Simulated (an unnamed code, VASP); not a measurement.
**One calculation of PtS, two programs**

INCAR

```
SYSTEM = PtS
PREC = Accurate ; ENCUT = 520
EDIFF = 1E-7 ; ISMEAR = -1
SIGMA = 0.05 ; LREAL = .False.
LASPH = .True. ; NELM = 80
ALGO = Normal ; ISIF = 2
LWAVE = .False. ; LCHARG = .False.
GGA = PE ; NBANDS = 24
```

Contents of KPOINTS:

```
Automatic mesh
0
Gamma
  8 8 5
  0 0 0
```

The input POSCAR:

```
PtS
1.0
    3.4944617300      0.0000000000      0.0000000000
    0.0000000000      3.4944617300      0.0000000000
    0.0000000000      0.0000000000      6.1162938900
Pt S
2 2
Direct
    0.0000000000      0.5000000000      0.0000000000
    0.5000000000      0.0000000000      0.5000000000
    0.0000000000      0.0000000000      0.2500000000
    0.0000000000      0.0000000000      0.7500000000
```

The input input.yaml:

```yaml
crystal:
  lattice:
    - [3.49446173, 0.0, 0.0]
    - [0.0, 3.49446173, 0.0]
    - [0.0, 0.0, 6.11629389]
  atoms:
    - { symbol: Pt, position: [0.0, 0.5, 0.0] }
    - { symbol: Pt, position: [0.5, 0.0, 0.5] }
    - { symbol: S, position: [0.0, 0.0, 0.25] }
    - { symbol: S, position: [0.0, 0.0, 0.75] }
hamiltonian:
  xc: pbe
  pseudopotentials: { kind: paw }
kpoints:
  mp_grid: { grid: [8, 8, 5] }
scf:
  occupations: { method: fermi_dirac, width: 0.05 }
output:
  forces: true
  stress: true
  eigenvalues: true
  write_density: true
  write_potential: true
  elf: true
  volumetric_format: npy
```

The cell comes from a database or a generator and needn't be the stable form of this composition.

Alike in both runs: task single point; functional PBE; k mesh 8 × 8 × 5; occupations fermi-dirac, width 0.05 eV; no spin polarisation.

```csv
,VASP,unnamed code
version,VASP 6.6.1,unnamed code
potentials or method,"VASP PAW PBE potentials, release 64 (Pt, S)",unnamed-code PAW
plane-wave cutoff (eV),520,420
valence electrons in the cell,32,48
```

VASP gave:

```
gap on the k mesh at the Fermi level (eV)       : 0.40
least direct gap on the mesh (eV)               : 0.40
pressure (GPa)                                  : 2.3
largest component of the traceless stress (GPa) : 0.21
```

**Question.** Estimate the unnamed code's values.

**Answer.** gap on the k mesh at the Fermi level (eV): 0.46; least direct gap on the mesh (eV): 0.46; pressure (GPa): 2.6; largest component of the traceless stress (GPa): 0.16.

With one functional, cell and mesh, what is left measures potentials, basis and numerics. The two sets of potentials don't hold the same shells in valence.

Caveats: spin-orbit coupling is left out, which moves the levels of the heavy elements; an odd mesh through Γ misses points on the zone boundary, where band edges often lie (VASP); odd divisions of the mesh miss points on the zone boundary, where band edges often lie, so the gap on the mesh can be too wide (unnamed code). As with any semilocal functional, this PBE gap is likely too small.

How long it took:

|  | VASP | unnamed code |
| --- | --- | --- |
| wall time | not given | 3.1 s |
| run on | 1 core | 2 threads |
| processor | Intel Xeon Platinum 8488C (Sapphire Rapids) | Arm Neoverse V1 |
| launch command | `mpirun -np 1 vasp_std > vasp.out` | `dft run input.yaml --threads 2 --pin off --max-ram 5120MiB --backend cpu --events-out ev --progress --plain --runs-dir out` |

Each time is that of a single run on a shared host, so it is rough. A time includes anything else that the run computed. The unnamed code was a development build. These times show the scale of the cost.
